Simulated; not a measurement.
Runs of the program on NiS2 (Vaesite). It takes space group Pa-3 (No. 205, cubic). Conventional cell: a = 5.687 Å, b = 5.687 Å, c = 5.687 Å, α = 90.00°, β = 90.00°, γ = 90.00°. Around Ni (site symmetry -3) lie 6 S at 2.40 Å. S (site symmetry 3) has 1 S at 2.06 Å as nearest neighbours.

```csv
spin,fixed moment (μB),pressure (GPa),moment (μB),largest force (eV/Å)
"collinear, ferromagnetic start",6.0,-0.2,6.00,0.48
"collinear, ferromagnetic start",3.0,-2.0,3.00,0.37
"collinear, ferromagnetic start",5.0,-0.9,5.00,(b)
"collinear, ferromagnetic start",1.0,-2.5,1.00,0.38
"collinear, program default start",0.0,(c),0.00,0.39
"collinear, ferromagnetic start",2.0,-2.3,2.00,0.34
"collinear, ferromagnetic start",4.0,(d),4.00,0.39
"collinear, ferromagnetic start",8.0,1.4,8.00,(a)
```

Alike in all rows: task single point; level PBE; potentials or basis built-in PAW; cell as given; k mesh 4 × 4 × 4; cutoff (eV) 420; smearing fermi-dirac 0.05 eV.

Problem. Fill in the values left out.

Solution. (a) 0.58; (b) 0.44; (c) -2.6; (d) -1.5.

Caveats: the total moment is fixed, so each spin has its own Fermi level; the thresholds are loose for stress.

Timing: 8 timed runs behind this (PBE single point; inputs of 12 atoms) needed 4.2 to 9.5 s of wall time each (median 7.4 s), on 4 threads of Arm Neoverse V1. Launch command: `dft run input.yaml --threads 4 --pin off --max-ram 11264MiB --backend cpu --events-out ev --progress --plain --runs-dir out`. The hosts were shared, and the program was a development build.
